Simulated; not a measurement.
# Be2C: vibrational, elastic and dielectric response

Aim: for Be2C, relax the cell, tighten the relaxation for response calculations, compute the phonons at Γ and, if it has a gap, its response to an electric field and compute the elastic constants.

Computed with an electronic-structure code (DFT LDA, scalar-relativistic, plane waves, PAW, unless a step's input says otherwise).

**What was measured.**

A printed reference work, data compilation reports, for a bulk crystal of Be2C: lattice constant a 4.339 Å.

The results are compared with them further down.

## 1. The structure to begin with

It takes space group Fm-3m (No. 225, cubic). Conventional cell: a = 4.330 Å, b = 4.330 Å, c = 4.330 Å, α = 90.00°, β = 90.00°, γ = 90.00°. Around Be (site symmetry -43m) lie 4 C at 1.87 Å. C (site symmetry m-3m) has 8 Be at 1.87 Å as nearest neighbours.

Structure file:

```
CELL_PARAMETERS angstrom
0.00000 2.16500 2.16500
2.16500 0.00000 2.16500
2.16500 2.16500 0.00000
ATOMIC_POSITIONS crystal
Be 0.25000 0.25000 0.25000
Be 0.75000 0.75000 0.75000
C 0.00000 0.00000 0.00000
```

The structure comes from the Crystallography Open Database.

## 2. Probe: one point at the start

Input file input.yaml:

```yaml
crystal:
  lattice:
    - [0.0, 2.165, 2.165]
    - [2.165, 0.0, 2.165]
    - [2.165, 2.165, 0.0]
  atoms:
    - { symbol: Be, position: [0.25, 0.25, 0.25] }
    - { symbol: Be, position: [0.75, 0.75, 0.75] }
    - { symbol: C, position: [0.0, 0.0, 0.0] }
basis:
  ecutwfc: 420
kpoints:
  mp_grid: { grid: [8, 8, 8] }
hamiltonian:
  xc: lda
scf:
  occupations: { method: gaussian, width: 0.1 }
output:
  forces: true
  stress: true
  eigenvalues: true
```

The run is started by

```console
dft run input.yaml --threads 1 --pin off --max-ram 2560MiB --backend cpu --events-out ev --progress --plain --runs-dir out
```

The log of the run (excerpt; [...] marks lines left out):

```text
Warning: RAYON_NUM_THREADS=1 ignored (pool sized by the plan → 1); use --threads N
[...]
Pseudopotentials: kind: paw
Pseudopotential: Be, paw, valence charge 2, recommended cutoff 420 eV (normal), Be.paw
Pseudopotential: C, paw, valence charge 4, recommended cutoff 420 eV (normal), C.paw
Functional definition: SPW92
[...]
Crystal: 3 atoms, lattice volume = 20.296 Å³
Basis set: ecut = 420 eV, 411 PW (Γ)
Bands: 8, of which v1, the nominal top of the filled ones, is band 4 counted from 1 (3 counted from 0)
Symmetry: 48 space group operations
Space group: Fm-3m (ITA 225), of the structure as read, at distance tolerance 2.7e-5 Å
k-points: 29 of 512
[...]
SCF iter   1: F=—  HF=-420.333778 eV  |F-HF|=—  |Δ(HF+E_count)|=         —  Δρ=4.47e-3  dr2=2.48e-3  ethr=1.77e-3  ⟨swp⟩=5.0  Hψ=1744  notcnv=0
[...]
SCF iter   6: F=-420.332579 eV  HF=-420.332579 eV  |F-HF|=6.36e-11  |Δ(HF+E_count)|=   2.16e-9  Δρ=8.20e-7  dr2=1.01e-10  ethr=6.46e-11  ⟨swp⟩=1.5  Hψ=697  notcnv=0
[...]
SCF converged after 6 iterations
Free energy (F): -420.332579 eV
[...]
E sigma→0 (E₀):  -420.332579 eV
Fermi energy:    9.947698 eV
[...]
--- Forces (eV/Å), atoms counted from 1 ---
  atom   1  Be     0.00000000    -0.00000000     0.00000000
  atom   2  Be     0.00000000     0.00000000    -0.00000000
  atom   3  C     -0.00000000     0.00000000    -0.00000000
[...]
--- Stress (GPa, compression-positive) ---
       -8.664550       0.000000       0.000000
       -0.000000      -8.664550      -0.000000
       -0.000000      -0.000000      -8.664550
  P = ⅓ Tr σ = -8.6645 GPa (-86.645 kbar)
--- Band table (eV; the first three rows and the last of 29) ---
  k-point 0: bands = ["-5.5067", "9.3554", "9.3554", "9.3554", "13.3845", "13.3845", "13.3845", "16.2033"]
[...]
```

Run time: 0.63 s. Hardware: 1 thread of an Arm CPU, shared host; peak memory 0.24 GiB.

From the probe: pressure -8.7 GPa, largest force 0.00 eV/Å, gap on this mesh 1.18 eV. Stress or forces are large, so a loose relaxation on a coarse mesh comes first.

## 3. Coarse relaxation

Edit input.yaml of step 2 so:

```diff
@@ -21 +21,6 @@
   eigenvalues: true
+relax:
+  adjacent_minimum: "off"
+  f_tol: 0.05
+  max_steps: 80
+  cell: { stress_tol: 0.5 }
```

The run is started by

```console
dft run input.yaml --threads 1 --pin off --max-ram 2560MiB --backend cpu --events-out ev --progress --plain --runs-dir out
```

The log of the run:

```text
Warning: RAYON_NUM_THREADS=1 ignored (pool sized by the plan → 1); use --threads N
Engine: dft, aarch64-unknown-linux-gnu
[... 4 set-up lines as earlier in the session ...]
  exchange = slater_x
  correlation = pw_c
Crystal: 3 atoms, lattice volume = 20.296 Å³
Basis set: ecut = 420 eV, 411 PW (Γ)
Bands: 8, of which v1, the nominal top of the filled ones, is band 4 counted from 1 (3 counted from 0)
[... 2 set-up lines as earlier in the session ...]
k-points: 29 of 512
Non-local potential: Be, projectors of the file, l = 0: 2, l = 1: 2, l = 2: 1
Non-local potential: C, projectors of the file, l = 0: 2, l = 1: 2, l = 2: 1
PAW form: soft (Blöchl's): semilocal exchange-correlation on the pseudo side does not see the compensation charge
PAW frozen core: Be, regenerated for the run's functional, and the local potential with it (the file was generated under x = pbe(κ = 0.804, μ = 0.2195149727645171), c = pbe(β = 0.06672455060314922))
PAW frozen core: C, regenerated for the run's functional, and the local potential with it (the file was generated under x = pbe(κ = 0.804, μ = 0.2195149727645171), c = pbe(β = 0.06672455060314922))
PAW one-centre angular grid: Be, 110 points (default); XC on 64 Gauss nodes
PAW one-centre angular grid: C, 110 points (default); XC on 64 Gauss nodes
Initial density: superposition of atomic densities (neutral atoms: chi_scale 0, normalization atom), corrected by the library's trained network
Initial wavefunctions: pseudopotential atomic-orbital guess
Functional: x = slater, c = lda
SCF iter   1: F=—  HF=-420.333778 eV  |F-HF|=—  |Δ(HF+E_count)|=         —  Δρ=4.47e-3  dr2=2.48e-3  ethr=1.77e-3  ⟨swp⟩=5.0  Hψ=1744  notcnv=0
preconditioner: auto → none  [insulator: Δε(μ)=1.161 eV  Ē_g=13.797 eV  σ=0.100 eV  W_gap=1.00  n_scr=0 (ndim 8)  ℏωp=23.3 eV  f_vac=0.000  D(μ)=0.00/eV (n_scr^D=0)  ε∞_Penn≈3.9]
SCF iter   2: F=—  HF=-420.332804 eV  |F-HF|=—  |Δ(HF+E_count)|=   9.74e-4  Δρ=2.24e-3  dr2=3.81e-4  ethr=3.09e-5  ⟨swp⟩=1.0  Hψ=466  notcnv=0
SCF iter   3: F=—  HF=-420.332608 eV  |F-HF|=—  |Δ(HF+E_count)|=   1.95e-4  Δρ=6.18e-4  dr2=7.01e-5  ethr=4.76e-6  ⟨swp⟩=2.2  Hψ=333  notcnv=0
SCF iter   4: F=—  HF=-420.332579 eV  |F-HF|=—  |Δ(HF+E_count)|=   2.90e-5  Δρ=2.46e-5  dr2=7.29e-8  ethr=8.76e-7  ⟨swp⟩=2.2  Hψ=319  notcnv=0
iter 5 did not close the SCF: its close was put off for the readings that it lacked (scf_convergence_deferred on its scf_iter line)
SCF iter   5: F=-420.332579 eV  HF=-420.332579 eV  |F-HF|=4.26e-9  |Δ(HF+E_count)|=   3.14e-8  Δρ=5.96e-6  dr2=5.17e-9  ethr=9.11e-10  ⟨swp⟩=2.0  Hψ=338  notcnv=0
SCF iter   6: F=-420.332579 eV  HF=-420.332579 eV  |F-HF|=6.36e-11  |Δ(HF+E_count)|=   2.16e-9  Δρ=8.20e-7  dr2=1.01e-10  ethr=6.46e-11  ⟨swp⟩=1.5  Hψ=697  notcnv=0
SCF 1 converged in 6 iterations: F = -420.332579 eV  dr2 = 1.01e-10
relax step   1: F+E_penalty+E_count = -420.33257940 eV  Δ(F+E_penalty+E_count) = +0.000e0 eV  max|allowed force component| = 4.318e-17 eV/Å  Δτ_max = 0.0000 Å  P = -8.665 GPa  Ω = 20.296 Å³  (6 SCF iters, dr2 threshold 1.00e-7 eV, accepted)
Crystal: 3 atoms, lattice volume = 19.903 Å³
Basis set: ecut = 420 eV, 387 PW (Γ)
Initial density: handed on by an earlier stage of this run
Initial wavefunctions: those handed on with the density
iter 1 solved again at ethr=3.04e-5 eV; its pass at ethr=3.10e-3 eV (dr2=2.43e-3 eV) is discarded
SCF iter   1: F=—  HF=-420.350830 eV  |F-HF|=—  |Δ(HF+E_count)|=         —  Δρ=3.14e-3  dr2=2.42e-3  ethr=3.04e-5  ⟨swp⟩=1.0  Hψ=1861  notcnv=0
preconditioner: auto → none  [insulator: Δε(μ)=1.233 eV  Ē_g=14.011 eV  σ=0.100 eV  W_gap=1.00  n_scr=0 (ndim 8)  ℏωp=23.5 eV  f_vac=0.000  D(μ)=0.00/eV (n_scr^D=0)  ε∞_Penn≈3.8]
SCF iter   2: F=—  HF=-420.350123 eV  |F-HF|=—  |Δ(HF+E_count)|=   7.07e-4  Δρ=9.80e-4  dr2=1.65e-4  ethr=3.02e-5  ⟨swp⟩=2.4  Hψ=331  notcnv=0
SCF iter   3: F=—  HF=-420.350075 eV  |F-HF|=—  |Δ(HF+E_count)|=   4.86e-5  Δρ=3.35e-4  dr2=2.12e-5  ethr=2.06e-6  ⟨swp⟩=2.4  Hψ=315  notcnv=0
SCF iter   4: F=-420.350069 eV  HF=-420.350069 eV  |F-HF|=5.05e-8  |Δ(HF+E_count)|=   5.75e-6  Δρ=3.55e-5  dr2=2.24e-7  ethr=3.75e-9  ⟨swp⟩=3.4  Hψ=894  notcnv=0
SCF 2 converged in 4 iterations: F = -420.350069 eV  dr2 = 2.24e-7
relax step   2: F+E_penalty+E_count = -420.35006909 eV  Δ(F+E_penalty+E_count) = -1.749e-2 eV  max|allowed force component| = 1.943e-16 eV/Å  Δτ_max = 0.0000 Å  P = -4.846 GPa  Ω = 19.903 Å³  energy of the carried Pulay correction = +8.781e-4 eV  (4 SCF iters, dr2 threshold 3.00e-7 eV, accepted)
Crystal: 3 atoms, lattice volume = 19.427 Å³
Basis set: ecut = 420 eV, 339 PW (Γ)
iter 1 solved again at ethr=4.84e-5 eV; its pass at ethr=3.10e-3 eV (dr2=3.87e-3 eV) is discarded
SCF iter   1: F=—  HF=-420.359317 eV  |F-HF|=—  |Δ(HF+E_count)|=         —  Δρ=4.03e-3  dr2=3.84e-3  ethr=4.84e-5  ⟨swp⟩=1.0  Hψ=1868  notcnv=0
preconditioner: auto → none  [insulator: Δε(μ)=1.256 eV  Ē_g=14.252 eV  σ=0.100 eV  W_gap=1.00  n_scr=0 (ndim 8)  ℏωp=23.8 eV  f_vac=0.000  D(μ)=0.00/eV (n_scr^D=0)  ε∞_Penn≈3.8]
SCF iter   2: F=—  HF=-420.358177 eV  |F-HF|=—  |Δ(HF+E_count)|=   1.14e-3  Δρ=1.22e-3  dr2=2.44e-4  ethr=4.80e-5  ⟨swp⟩=2.5  Hψ=331  notcnv=0
SCF iter   3: F=—  HF=-420.358106 eV  |F-HF|=—  |Δ(HF+E_count)|=   7.13e-5  Δρ=4.26e-4  dr2=3.28e-5  ethr=3.05e-6  ⟨swp⟩=2.4  Hψ=318  notcnv=0
SCF iter   4: F=—  HF=-420.358097 eV  |F-HF|=—  |Δ(HF+E_count)|=   9.09e-6  Δρ=4.88e-5  dr2=4.00e-7  ethr=4.10e-7  ⟨swp⟩=1.0  Hψ=232  notcnv=0
SCF iter   5: F=-420.358097 eV  HF=-420.358097 eV  |F-HF|=5.68e-11  |Δ(HF+E_count)|=   4.52e-8  Δρ=3.86e-6  dr2=1.95e-9  ethr=3.75e-9  ⟨swp⟩=4.7  Hψ=1050  notcnv=0
SCF 3 converged in 5 iterations: F = -420.358097 eV  dr2 = 1.95e-9
relax step   3: F+E_penalty+E_count = -420.35809678 eV  Δ(F+E_penalty+E_count) = -8.028e-3 eV  max|allowed force component| = 9.637e-17 eV/Å  Δτ_max = 0.0000 Å  P = +0.270 GPa  Ω = 19.427 Å³  energy of the carried Pulay correction = +1.968e-3 eV  (5 SCF iters, dr2 threshold 3.00e-7 eV, accepted)
Initial wavefunctions: pseudopotential atomic-orbital guess (no wavefunctions were taken with the density)
iter 1 solved again at ethr=1.76e-8 eV; its pass at ethr=3.10e-3 eV (dr2=1.41e-6 eV) is discarded
SCF iter   1: F=—  HF=-420.356503 eV  |F-HF|=—  |Δ(HF+E_count)|=         —  Δρ=1.98e-4  dr2=1.21e-6  ethr=1.76e-8  ⟨swp⟩=3.1  Hψ=2416  notcnv=0
preconditioner: auto → none  [insulator: Δε(μ)=1.204 eV  Ē_g=14.235 eV  σ=0.100 eV  W_gap=1.00  n_scr=0 (ndim 8)  ℏωp=23.8 eV  f_vac=0.000  D(μ)=0.00/eV (n_scr^D=0)  ε∞_Penn≈3.8]
SCF iter   2: F=—  HF=-420.356504 eV  |F-HF|=—  |Δ(HF+E_count)|=   3.85e-7  Δρ=9.55e-5  dr2=2.46e-7  ethr=1.52e-8  ⟨swp⟩=2.2  Hψ=334  notcnv=0
SCF iter   3: F=—  HF=-420.356504 eV  |F-HF|=—  |Δ(HF+E_count)|=   1.72e-7  Δρ=2.96e-5  dr2=3.86e-8  ethr=3.08e-9  ⟨swp⟩=1.9  Hψ=300  notcnv=0
SCF iter   4: F=-420.356504 eV  HF=-420.356504 eV  |F-HF|=3.12e-11  |Δ(HF+E_count)|=   9.51e-9  Δρ=1.52e-6  dr2=1.09e-10  ethr=3.75e-11  ⟨swp⟩=2.8  Hψ=842  notcnv=0
SCF 4 converged in 4 iterations: F = -420.356504 eV  dr2 = 1.09e-10
relax step   4: F+E_penalty+E_count = -420.35650381 eV  Δ(F+E_penalty+E_count) = +1.593e-3 eV  max|allowed force component| = 1.133e-16 eV/Å  Δτ_max = 0.0000 Å  P = +0.158 GPa  Ω = 19.427 Å³  stress off target by 1.58e-1 GPa  SCF on the basis re-selected at this cell (its energy is not comparable with the rows above)  (4 SCF iters)
basis re-selected at this cell: Δ(F+E_penalty+E_count) = +1.593e-3 eV, ΔP = -0.112 GPa vs the last step (what re-selecting the basis moved, of the pressure what is left beyond the Pulay correction that the steps carried, after the strain that the cell walked since its last selection, with what the two solves' SCF thresholds leave and, on support functions, any second-order correction that the steps lacked; it is no measure of the basis error at this ecutwfc). This SCF's stress stands 1.58e-1 GPa from its target on what of the cell is left free (relax.cell.stress_tol is 5.00e-1 GPa) and its largest allowed force component is 1.13e-16 eV/Å (relax.f_tol is 5.00e-2 eV/Å): within both
SCF converged after 4 iterations
Free energy (F): -420.356504 eV
Harris-Foulkes:  -420.356504 eV  (|F-HF|=3.12e-11)
Internal energy: -420.356504 eV  (E = F + TS)
E sigma→0 (E₀):  -420.356504 eV
Fermi energy:    10.471144 eV
--- Per-component energies (eV) ---
  E_band       = 26.537883
  E_kinetic    = 138.154888
  E_local      = -87.160836  (includes V_loc(G=0)·N_el)
  E_nonlocal   = 37.236508
  E_hartree    = 26.783490
  E_xc         = -89.556118
  E_vxc        = -104.348421  (∫ρ·V_xc dr)
  E_paw        = -202.277246  (= ΣΔE_a)
  E_vpaw       = -10.911259  (= ΣTr[D̂ρ^β])
  E_aug_tail   = 0.000008  (compensation charges beyond the density's cutoff)
  E_ewald      = -243.660605
  E_core_change = 0.123407  (= ΣΔE_core)
  E_smearing   = -0.000000  (= −TS)
  E_closure    = -0.000000  (closes the sum)
  Σ components = -420.356504   (vs F -420.356504, Δ=0.00e0)
--- Forces (eV/Å), atoms counted from 1 ---
  atom   1  Be     0.00000000     0.00000000     0.00000000
  atom   2  Be    -0.00000000    -0.00000000    -0.00000000
  atom   3  C     -0.00000000    -0.00000000    -0.00000000
  max |Σ_I F_I| component: 5.55e-17 eV/Å
--- Stress (GPa, compression-positive) ---
        0.158149       0.000000       0.000000
        0.000000       0.158149      -0.000000
        0.000000      -0.000000       0.158149
  P = ⅓ Tr σ = 0.1581 GPa (1.581 kbar)
--- Band table (eV; the first three rows and the last of 29) ---
  k-point 0: bands = ["-5.3138", "9.8688", "9.8688", "9.8688", "13.9751", "13.9751", "13.9751", "17.2042"]
  k-point 1: bands = ["-5.0613", "7.9425", "9.3982", "9.3982", "14.6456", "14.6456", "15.2149", "17.6683"]
  k-point 2: bands = ["-4.3184", "4.9315", "8.6435", "8.6435", "15.3782", "15.3782", "16.4193", "18.7200"]
  k-point 28: bands = ["-1.2471", "3.3385", "3.8449", "3.8449", "15.6685", "18.3131", "19.7266", "19.7266"]
--- Relaxed structure (3 steps of the walk, 3 accepted, 1 SCFs on fresh bases) ---
  F+E_penalty+E_count = -420.35650381 eV   max|allowed force component| = 1.133e-16 eV/Å   (the final SCF, on the basis selected at the relaxed cell)
  cell:  # Å, volume = 19.4267 Å³
    - [8.940785613971478e-34, 2.133650672102337, 2.133650672102337]
    - [2.133650672102337, 1.1492452389819972e-33, 2.133650672102337]
    - [2.133650672102337, 2.133650672102337, 4.382816100170347e-34]
  atoms:
    - { symbol: Be, position: [0.25, 0.25, 0.25] }
    - { symbol: Be, position: [0.75, 0.75, 0.75] }
    - { symbol: C, position: [2.1413121214178392e-34, -2.0146712314385655e-34, -1.6733585889334505e-34] }
```

Run time: 2.4 s. Hardware: 1 thread of an Arm CPU, shared host; peak memory 0.26 GiB.

The steps of the relaxation:

```
step  energy from step 1 (eV/cell)  largest force component (eV/Å)  pressure (GPa)  volume (Å³)
   1                        0.0000                          0.0000           -8.66        20.30
   2                       -0.0175                          0.0000           -4.85        19.90
   3                       -0.0255                          0.0000            0.27        19.43
   4                       -0.0239                          0.0000            0.16        19.43
```

Step 1 is the start. Step 4 repeats the geometry before it on a plane-wave basis chosen anew for that cell, so its energy need not be comparable with the rows above.

Lengths and angles in the start's conventional setting:

|  | before | after | change |
| --- | --- | --- | --- |
| a (Å) | 4.330 | 4.267 | -1.4 % |
| b (Å) | 4.330 | 4.267 | -1.4 % |
| c (Å) | 4.330 | 4.267 | -1.4 % |
| volume (Å³/atom) | 6.77 | 6.48 | -4.3 % |
| shortest distance (Å) | 1.875 | 1.848 | -1.4 % |
| space group (0.01 Å) | Fm-3m | Fm-3m | same |

The run keeps the 48 symmetry operations of the start, so it could not have lowered the symmetry.

## 4. The relaxation

Input file input.yaml:

```yaml
crystal:
  lattice:
    - [0.0, 2.1336506721, 2.1336506721]
    - [2.1336506721, 0.0, 2.1336506721]
    - [2.1336506721, 2.1336506721, 0.0]
  atoms:
    - { symbol: Be, position: [0.25, 0.25, 0.25] }
    - { symbol: Be, position: [0.75, 0.75, 0.75] }
    - { symbol: C, position: [0.0, 0.0, 0.0] }
basis:
  ecutwfc: 420
kpoints:
  mp_grid: { grid: [12, 12, 12] }
hamiltonian:
  xc: lda
scf:
  occupations: { method: gaussian, width: 0.02 }
output:
  forces: true
  stress: true
  eigenvalues: true
relax:
  adjacent_minimum: "off"
  f_tol: 0.005
  max_steps: 80
  cell: { stress_tol: 0.05 }
```

The run is started by

```console
dft run input.yaml --threads 1 --pin off --max-ram 2560MiB --backend cpu --events-out ev --progress --plain --runs-dir out
```

The log of the run (excerpt; [...] marks lines left out):

```text
Warning: RAYON_NUM_THREADS=1 ignored (pool sized by the plan → 1); use --threads N
[...]
[... 4 set-up lines as earlier in the session ...]
[...]
Crystal: 3 atoms, lattice volume = 19.427 Å³
Basis set: ecut = 420 eV, 339 PW (Γ)
Bands: 8, of which v1, the nominal top of the filled ones, is band 4 counted from 1 (3 counted from 0)
[... 2 set-up lines as earlier in the session ...]
k-points: 72 of 1728
[...]
SCF iter   1: F=—  HF=-420.358164 eV  |F-HF|=—  |Δ(HF+E_count)|=         —  Δρ=4.53e-3  dr2=2.24e-3  ethr=1.77e-3  ⟨swp⟩=5.9  Hψ=4356  notcnv=0
[...]
--- Stress (GPa, compression-positive) ---
        0.004494       0.000000       0.000000
        0.000000       0.004494      -0.000000
        0.000000      -0.000000       0.004494
  P = ⅓ Tr σ = 0.0045 GPa (0.045 kbar)
--- Band table (eV; the first three rows and the last of 72) ---
  k-point 0: bands = ["-5.3170", "9.8604", "9.8604", "9.8604", "13.9657", "13.9657", "13.9657", "17.1881"]
[...]
--- Relaxed structure (3 steps of the walk, 3 accepted, 1 SCFs on fresh bases) ---
  F+E_penalty+E_count = -420.35690369 eV   max|allowed force component| = 1.488e-16 eV/Å   (the final SCF, on the basis selected at the relaxed cell)
  cell:  # Å, volume = 19.4400 Å³
    - [1.777409072412407e-34, 2.1341359438982974, 2.1341359438982974]
    - [2.1341359438982974, 3.3756839717933284e-34, 2.1341359438982974]
    - [2.1341359438982974, 2.1341359438982974, 3.242328531869889e-34]
  atoms:
    - { symbol: Be, position: [0.25, 0.25, 0.25] }
    - { symbol: Be, position: [0.7500000000000001, 0.7500000000000001, 0.7500000000000001] }
    - { symbol: C, position: [1.7874651018892066e-35, 1.8795317975481567e-35, 1.2213528668799127e-35] }
```

Run time: 4.2 s. Hardware: 1 thread of an Arm CPU, shared host; peak memory 0.28 GiB.

The steps of the relaxation:

```csv
step,energy from step 1 (eV/cell),largest force component (eV/Å),pressure (GPa),volume (Å³)
1,0.0000,0.0000,0.15,19.43
2,0.0000,0.0000,0.08,19.43
3,0.0000,0.0000,0.00,19.44
4,0.0000,0.0000,0.00,19.44
```

Step 1 is the start. Step 4 repeats the geometry before it on a plane-wave basis chosen anew for that cell, so its energy need not be comparable with the rows above.

Lengths and angles in the start's conventional setting:

|  | before | after | change |
| --- | --- | --- | --- |
| a (Å) | 4.267 | 4.268 | 0.0 % |
| b (Å) | 4.267 | 4.268 | 0.0 % |
| c (Å) | 4.267 | 4.268 | 0.0 % |
| volume (Å³/atom) | 6.48 | 6.48 | +0.1 % |
| shortest distance (Å) | 1.848 | 1.848 | 0.0 % |
| space group (0.01 Å) | Fm-3m | Fm-3m | same |

Forces and stress were held to the start's 48 operations: a distortion of lower symmetry was not tested.

## 5. A stricter relaxation

Response runs need a geometry at rest under their own mesh and occupations; hence this stricter relaxation.

Input file input.yaml:

```yaml
crystal:
  lattice:
    - [0.0, 2.1341359439, 2.1341359439]
    - [2.1341359439, 0.0, 2.1341359439]
    - [2.1341359439, 2.1341359439, 0.0]
  atoms:
    - { symbol: Be, position: [0.25, 0.25, 0.25] }
    - { symbol: Be, position: [0.75, 0.75, 0.75] }
    - { symbol: C, position: [0.0, 0.0, 0.0] }
basis:
  ecutwfc: 420
kpoints:
  mp_grid: { grid: [12, 12, 12] }
hamiltonian:
  xc: lda
scf:
  occupations: { method: fixed }
output:
  forces: true
  stress: true
  eigenvalues: true
relax:
  adjacent_minimum: "off"
  f_tol: 0.001
  max_steps: 60
  cell: { stress_tol: 0.01 }
```

The run is started by

```console
dft run input.yaml --threads 1 --pin off --max-ram 2560MiB --backend cpu --events-out ev --progress --plain --runs-dir out
```

The log of the run (excerpt; [...] marks lines left out):

```text
Warning: RAYON_NUM_THREADS=1 ignored (pool sized by the plan → 1); use --threads N
[...]
[... 4 set-up lines as earlier in the session ...]
[...]
Crystal: 3 atoms, lattice volume = 19.440 Å³
Basis set: ecut = 420 eV, 339 PW (Γ)
Bands: 8, of which v1, the nominal top of the filled ones, is band 4 counted from 1 (3 counted from 0)
[... 2 set-up lines as earlier in the session ...]
k-points: 72 of 1728
[...]
SCF iter   1: F=—  HF=-420.358183 eV  |F-HF|=—  |Δ(HF+E_count)|=         —  Δρ=4.53e-3  dr2=2.25e-3  ethr=1.77e-3  ⟨swp⟩=4.5  Hψ=3914  notcnv=0  defer=83
[...]
  atom   1  Be    -0.00000000     0.00000000     0.00000000
  atom   2  Be     0.00000000    -0.00000000     0.00000000
  atom   3  C     -0.00000000     0.00000000    -0.00000000
[...]
--- Stress (GPa, compression-positive) ---
        0.004467       0.000000      -0.000000
        0.000000       0.004467      -0.000000
        0.000000      -0.000000       0.004467
  P = ⅓ Tr σ = 0.0045 GPa (0.045 kbar)
--- Band table (eV; the first three rows and the last of 72) ---
  k-point 0: bands = ["-5.3170", "9.8604", "9.8604", "9.8604", "13.9657", "13.9657", "13.9657", "17.1881"]
[...]
--- Relaxed structure (1 steps of the walk, 1 accepted, 1 SCFs on fresh bases) ---
  F+E_penalty+E_count = -420.35690369 eV   max|allowed force component| = 3.238e-17 eV/Å   (the final SCF, on the basis selected at the relaxed cell)
  cell:  # Å, volume = 19.4400 Å³
    - [0.0, 2.1341359439, 2.1341359439]
    - [2.1341359439, 0.0, 2.1341359439]
    - [2.1341359439, 2.1341359439, 0.0]
  atoms:
    - { symbol: Be, position: [0.25, 0.25, 0.25] }
    - { symbol: Be, position: [0.75, 0.75, 0.75] }
    - { symbol: C, position: [0.0, 0.0, 0.0] }
```

It took 2.5 s on 1 thread of an Arm CPU, shared host; peak memory 0.26 GiB.

The steps of the relaxation:

| step | energy from step 1 (eV/cell) | largest force component (eV/Å) | pressure (GPa) | volume (Å³) |
| --- | --- | --- | --- | --- |
| 1 | 0.0000 | 0.0000 | 0.00 | 19.44 |
| 2 | 0.0000 | 0.0000 | 0.00 | 19.44 |

Step 1 is the start. Step 2 repeats the geometry before it on a plane-wave basis chosen anew for that cell, so its energy need not be comparable with the rows above.

Lengths and angles in the start's conventional setting:

|  | before | after | change |
| --- | --- | --- | --- |
| a (Å) | 4.268 | 4.268 | 0.0 % |
| b (Å) | 4.268 | 4.268 | 0.0 % |
| c (Å) | 4.268 | 4.268 | 0.0 % |
| volume (Å³/atom) | 6.48 | 6.48 | 0.0 % |
| shortest distance (Å) | 1.848 | 1.848 | 0.0 % |
| space group (0.01 Å) | Fm-3m | Fm-3m | same |

Forces and stress were held to the start's 48 operations: a distortion of lower symmetry was not tested.

[end of part 1 of 2]
